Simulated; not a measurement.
TlI: the effect of functional

Crystal: TlI.

```
Tl I
1.0
     4.22580    0.00000    0.00000
     0.00000    4.22580    0.00000
     0.00000    0.00000    4.22580
Tl I
1 1
Direct
  0.00000 0.00000 0.00000
  0.50000 0.50000 0.50000
```

The cell isn't the ideal one: volume scaled by 1.02.

Alike in all runs:

- Program: an electronic-structure code
- Task: single point
- Potentials or basis: all-electron LAPW, scalar-relativistic
- Cutoff: 125 eV (chosen from the basis error)
- Basis error allowed: 0.001 eV/atom
- k mesh: 6 × 6 × 6
- Occupations: fermi-dirac, width 0.05 eV
- Spin: no spin polarisation

```tsv
functional	gap on the mesh (eV)	pressure (GPa)
LDA	1.53	-2.4
PBEsol	1.59	-1.2
r2SCAN	?	?
```

Task: What does the run with functional r2SCAN give?

Result: gap on the mesh 2.03 eV; pressure 0.3 GPa.

Caveats: spin-orbit coupling is left out, which as a rule narrows the gap of such compounds by several tenths of an eV.

A k mesh can miss the band edges.

Timing: 3 timed runs behind this (inputs of 2 atoms) took 4 to 5.8 s of wall time each, on one thread of Intel Xeon Platinum 8488C (Sapphire Rapids). The hosts were shared with other jobs. The program was a development build.
